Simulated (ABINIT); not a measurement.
Here is an ABINIT 10.8.3 (patched build) calculation.

run.abi

```
# Datasets: one volume each
ndtset 7
getwfk -1
scalecart1 3*0.9795861087
scalecart2 3*0.9864848297
scalecart3 3*0.9932883884
scalecart4 3*1.0000000000
scalecart5 3*1.0066227096
scalecart6 3*1.0131594038
scalecart7 3*1.0196128224

# Pseudopotentials
pp_dirpath "./"
pseudos "W.upf, C.upf"

# Structure
acell 3*1.0
rprim
     0.0000000000     4.1435722378     4.1435722378
     4.1435722378     0.0000000000     4.1435722378
     4.1435722378     4.1435722378     0.0000000000
ntypat 2
znucl 74 6
natom 2
typat 1 2
xred
     0.0000000000     0.0000000000     0.0000000000
     0.5000000000     0.5000000000     0.5000000000

# Plane-wave basis
ecut 41.0

# k points
kptopt 1
ngkpt 10 10 10
nshiftk 1
shiftk 0.0 0.0 0.0

# Exchange and correlation
ixc -116133

# Bands and occupations
nband 13
occopt 3
tsmear 0.05 eV

# SCF cycle
nstep 100
tolvrs 1.0e-10

# Output
iomode 3
prtwf 1
prtden 0
prteig 0
prtebands 0
```

Potentials or basis: PseudoDojo NC SR PBEsol v0.4.1 standard.

Launch:

```console
$ abinit run.abi > log 2>&1
```

(1) What does it give for the pressure derivative of the bulk modulus?

(2) What does it give for the bulk modulus?

(3) Estimate the equilibrium volume.

Results:

(1) 4.3.

(2) 389 GPa.

(3) 10.27 Å³/atom.

Caveat: pressures at fixed basis lie under the slope of the energies.

Cost: the PBEsol equation of state behind this (2 atoms in its input) took 3.2 min of wall time on one thread of Arm Neoverse V2. The host was shared with other jobs, which can slow a run.
